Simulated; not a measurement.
A plane-wave DFT run (scalar-relativistic PAW potentials unless the input names others): input and command.

```yaml
crystal:
  lattice:
    - [2.3382558928, -4.0466494945, 0.0]
    - [2.3382558928, 4.0466494945, 0.0]
    - [0.0, 0.0, 7.6666104764]
  atoms:
    - { symbol: Cd, position: [0.8337065361, 0.1662934639, 0.0002367815] }
    - { symbol: Cd, position: [0.1662934639, 0.8337065361, 0.5002367815] }
    - { symbol: Te, position: [0.2041694798, 0.7958305202, 0.8943285793] }
    - { symbol: Te, position: [0.8328982228, 0.1671017772, 0.3747632185] }
basis:
  ecutwfc: 420
  ecutrho_ratio: 1
kpoints:
  mp_grid: { grid: [8, 8, 4] }
hamiltonian:
  xc: pbe
scf:
  occupations: { method: gaussian, width: 0.05 }
  max_iter: 75
output:
  forces: true
  eigenvalues: true
  stress: true
```

```bash
dft run input.yaml --threads 2 --pin off --max-ram 5120MiB --backend cpu --events-out ev --progress --plain --runs-dir out
```

Abridged log:
```
Pseudopotentials: kind: paw
Pseudopotential: Cd, paw, valence charge 20, recommended cutoff 420 eV (normal)
Pseudopotential: Te, paw, valence charge 16, recommended cutoff 420 eV (normal)
Functional definition: PBE
Crystal: 4 atoms, lattice volume = 145.085 Å³
Basis set: ecut = 420 eV, 2815 PW (Γ), exchange–correlation on 48×48×80 points (8 copies of the dense FFT grid, shifted against one another)
Bands: 44, of which v1, the nominal top of the filled ones, is band 36 counted from 1 (35 counted from 0)
Symmetry: 2 space group operations
Space group: Cm (ITA 8), of the structure as read, at distance tolerance 5.3e-5 Å
k-points: 78 of 256 (time reversal used)
Initial density: superposition of atomic densities (neutral atoms: chi_scale 0, normalization atom), corrected by the library's trained network
Initial wavefunctions: pseudopotential atomic-orbital guess
Functional: x = pbe(κ = 0.804, μ = 0.21951497), c = pbe(β = 0.06672455)
SCF iter   1: F=—  HF=-30470.906203 eV  |F-HF|=—  |Δ(HF+E_count)|=         —  Δρ=2.33e-3  dr2=6.24e-3  ethr=1.77e-3  ⟨swp⟩=7.5  Hψ=14016  notcnv=0  defer=41
SCF iter   2: F=—  HF=-30470.910192 eV  |F-HF|=—  |Δ(HF+E_count)|=   3.99e-3  Δρ=1.34e-3  dr2=1.91e-3  ethr=8.67e-6  ⟨swp⟩=2.0  Hψ=7101  notcnv=0  defer=161
SCF iter   3: F=—  HF=-30470.912302 eV  |F-HF|=—  |Δ(HF+E_count)|=   2.11e-3  Δρ=3.33e-4  dr2=1.26e-4  ethr=2.66e-6  ⟨swp⟩=2.0  Hψ=6428  notcnv=0  defer=84
automatic band count: iteration 3 solves 43 bands in place of 44: the levels show a gap, and the empty bands left out lie too high to hold charge; the band table lists the bands solved (type scf.n_extra_bands for more)
SCF iter   4: F=—  HF=-30470.912337 eV  |F-HF|=—  |Δ(HF+E_count)|=   3.52e-5  Δρ=1.20e-4  dr2=2.49e-5  ethr=1.75e-7  ⟨swp⟩=2.0  Hψ=5749  notcnv=0  defer=84
SCF iter   5: F=—  HF=-30470.912480 eV  |F-HF|=—  |Δ(HF+E_count)|=   1.43e-4  Δρ=6.99e-5  dr2=6.17e-6  ethr=3.45e-8  ⟨swp⟩=2.0  Hψ=6029  notcnv=0  defer=84
SCF iter   6: F=—  HF=-30470.912481 eV  |F-HF|=—  |Δ(HF+E_count)|=   1.72e-6  Δρ=1.62e-5  dr2=4.31e-7  ethr=8.57e-9  ⟨swp⟩=2.0  Hψ=6029  notcnv=0  defer=84
SCF iter   7: F=-30470.912482 eV  HF=-30470.912482 eV  |F-HF|=2.75e-8  |Δ(HF+E_count)|=   2.37e-7  Δρ=5.54e-6  dr2=5.99e-8  ethr=1.39e-10  ⟨swp⟩=9.8  Hψ=14773  notcnv=0
SCF 1 converged in 7 iterations: F = -30470.912482 eV  dr2 = 5.99e-8
SCF converged after 7 iterations
Free energy (F): -30470.912482 eV
Harris-Foulkes:  -30470.912482 eV  (|F-HF|=2.75e-8)
Internal energy: -30470.912482 eV  (E = F + TS)
E sigma→0 (E₀):  -30470.912482 eV
Fermi energy:    6.931793 eV
--- Forces (eV/Å), atoms counted from 1 ---
  atom   1  Cd     0.00000000    -0.92811808     0.35852707
  atom   2  Cd     0.00000000    -0.04421961     0.25089483
  atom   3  Te     0.00000000     1.04041026    -0.89124369
  atom   4  Te     0.00000000    -0.06949909     0.28146282
--- Stress (GPa, compression-positive) ---
        3.235330       0.000000       0.000000
        0.000000      -0.334376      -0.609019
        0.000000      -0.609019      -0.260929
  P = ⅓ Tr σ = 0.8800 GPa (8.800 kbar)
```

Question: Find the fault.

Answer: The fault is a density cutoff too low for products of the waves, which reach up to 4 times the waves' cutoff (basis.ecutrho_ratio: not typed → 1, the first being the value of the sound run). Setting it back cures it. The log, from which this was withheld above, says: «Warning: basis.ecutrho_ratio = 1 (ecutrho = 420 eV) is below the records' recommended 1680 eV» «settings of this run that can trade accuracy for cost: basis.ecutrho_ratio < 4. Do not mix this run's numbers with those of runs without the same settings; the input reference describes each key» The run converged all the same, with an energy at zero smearing 121 meV/atom below the reference's, pressure 0.88 GPa, largest force 1.370 eV/Å, gap on the mesh 0.62 eV, so convergence alone doesn't show that an input is right. A reference run from the same start on usual settings converged with pressure 0.73 GPa, largest force 1.402 eV/Å, gap on the mesh 0.64 eV.

Time: 18 s on 2 threads of Intel(R) Xeon(R) Processor @ 2.70GHz, on a shared host, peak memory 0.6 GiB.